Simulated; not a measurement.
A plane-wave DFT run (scalar-relativistic PAW potentials unless the input names others): input and command.

```yaml
crystal:
  lattice:
    - [2.7026939374, 0.0, 0.0]
    - [-1.3513469687, 2.3406016084, 0.0]
    - [0.0, 0.0, 4.3820156764]
  atoms:
    - { symbol: Ir, position: [0.6666666667, 0.3333333333, 0.75] }
    - { symbol: Ir, position: [0.3333333333, 0.6666666667, 0.25] }
basis:
  ecutwfc: 420
kpoints:
  mp_grid: { grid: [18, 17, 11] }
hamiltonian:
  xc: pbesol
scf:
  occupations: { method: fermi_dirac, width: 0.15 }
  max_iter: 60
output:
  forces: true
  eigenvalues: true
  stress: true
```

```bash
dft run input.yaml --threads 1 --pin off --max-ram 3072MiB --backend cpu --events-out ev --progress --plain --runs-dir out
```

Abridged log:
```
Warning: crystal.symmetry: narrowed to the stabiliser of the k-point mesh — unitary ops 24 → 4; excluded 20 operations that carry a point of the 18×17×11 mesh (shift [0, 0, 0]) off the mesh (the run samples exactly the mesh kpoints.mp_grid names, as under crystal.symmetry.detect: false, and its converged state has the mesh's symmetry, not the crystal's; ε∞, the Born charges and the force constants of a linear response (`dielectric:` by the response, `phonons.method: dfpt`) are averaged over those of the crystal's operations that the state keeps within a tolerance, where `mesh_tensors`, `unaver ...
Pseudopotentials: kind: paw
Pseudopotential: Ir, paw, valence charge 17, recommended cutoff 420 eV (normal)
Functional definition: PBEsol
Crystal: 2 atoms, lattice volume = 27.720 Å³
Basis set: ecut = 420 eV, 549 PW (Γ), exchange–correlation on 40×40×60 points (8 copies of the dense FFT grid, shifted against one another)
Bands: 21, of which v1, the nominal top of the filled ones, is band 17 counted from 1 (16 counted from 0)
Symmetry: 4 space group operations
k-points: 924 of 3366
Initial density: superposition of atomic densities (neutral atoms: chi_scale 0, normalization atom), corrected by the library's trained network
Initial wavefunctions: pseudopotential atomic-orbital guess
Functional: x = pbesol(κ = 0.804, μ = 0.12345679), c = pbesol(β = 0.046)
SCF iter   1: F=—  HF=-23597.984597 eV  |F-HF|=—  |Δ(HF+E_count)|=         —  Δρ=1.03e-2  dr2=1.43e-2  ethr=1.77e-3  ⟨swp⟩=4.5  Hψ=73708  notcnv=0
SCF iter   2: F=—  HF=-23597.984501 eV  |F-HF|=—  |Δ(HF+E_count)|=   9.59e-5  Δρ=5.89e-3  dr2=4.64e-3  ethr=4.22e-5  ⟨swp⟩=1.9  Hψ=32271  notcnv=0
SCF iter   3: F=—  HF=-23597.984164 eV  |F-HF|=—  |Δ(HF+E_count)|=   3.36e-4  Δρ=3.15e-4  dr2=1.42e-5  ethr=1.36e-5  ⟨swp⟩=2.0  Hψ=27270  notcnv=0
SCF iter   4: F=—  HF=-23597.984188 eV  |F-HF|=—  |Δ(HF+E_count)|=   2.39e-5  Δρ=4.98e-5  dr2=4.82e-7  ethr=4.18e-8  ⟨swp⟩=2.0  Hψ=28236  notcnv=0
SCF iter   5: F=-23597.984188 eV  HF=-23597.984188 eV  |F-HF|=5.53e-10  |Δ(HF+E_count)|=   8.40e-8  Δρ=5.98e-6  dr2=2.59e-9  ethr=1.42e-9  ⟨swp⟩=2.5  Hψ=34592  notcnv=0
SCF iter   6: F=-23597.984188 eV  HF=-23597.984188 eV  |F-HF|=1.82e-11  |Δ(HF+E_count)|=  2.98e-10  Δρ=7.51e-7  dr2=6.13e-11  ethr=7.62e-12  ⟨swp⟩=1.6  Hψ=58999  notcnv=0
SCF 1 converged in 6 iterations: F = -23597.984188 eV  dr2 = 6.13e-11
SCF converged after 6 iterations
Free energy (F): -23597.984188 eV
Harris-Foulkes:  -23597.984188 eV  (|F-HF|=1.82e-11)
Internal energy: -23597.818351 eV  (E = F + TS)
E sigma→0 (E₀):  -23597.901270 eV
Entropy (-TS):   -0.165837 eV (-82.919 meV/atom)
Fermi energy:    26.442895 eV
--- Forces (eV/Å), atoms counted from 1 ---
  atom   1  Ir     0.00213522     0.00450399     0.00000000
  atom   2  Ir    -0.00213522    -0.00450399     0.00000000
--- Stress (GPa, compression-positive) ---
        7.922043      -0.047400       0.000000
       -0.047400       8.117264       0.000000
        0.000000       0.000000       7.990840
  P = ⅓ Tr σ = 8.0100 GPa (80.100 kbar)
```

One setting here is unusual or wrong in general: a mesh that breaks the symmetry (kpoints.mp_grid.grid: [18, 18, 10] → [18, 17, 11]). For this cell it did little harm to the result: the run converged in 6 SCF iterations with an energy at zero smearing 0.36 meV/atom above the reference's, pressure 8.01 GPa, largest force 0.005 eV/Å, no gap on the mesh. The program drops the symmetry operations that the mesh breaks, which leaves more k-points to solve, 924 here. The stress tensor, though, breaks the crystal's symmetry by up to 0.10 GPa, which comes from the mesh. A reference run on usual settings, whose relaxation ended at this geometry, converged, and the end of its own relaxation has pressure 8.00 GPa, largest force 0.000 eV/Å, no gap on the mesh (its cell was held, or driven to that pressure on purpose).

Time: 18 s on 1 thread of Intel(R) Xeon(R) Platinum 8488C (Sapphire Rapids) (shared host), peak memory 0.69 GiB.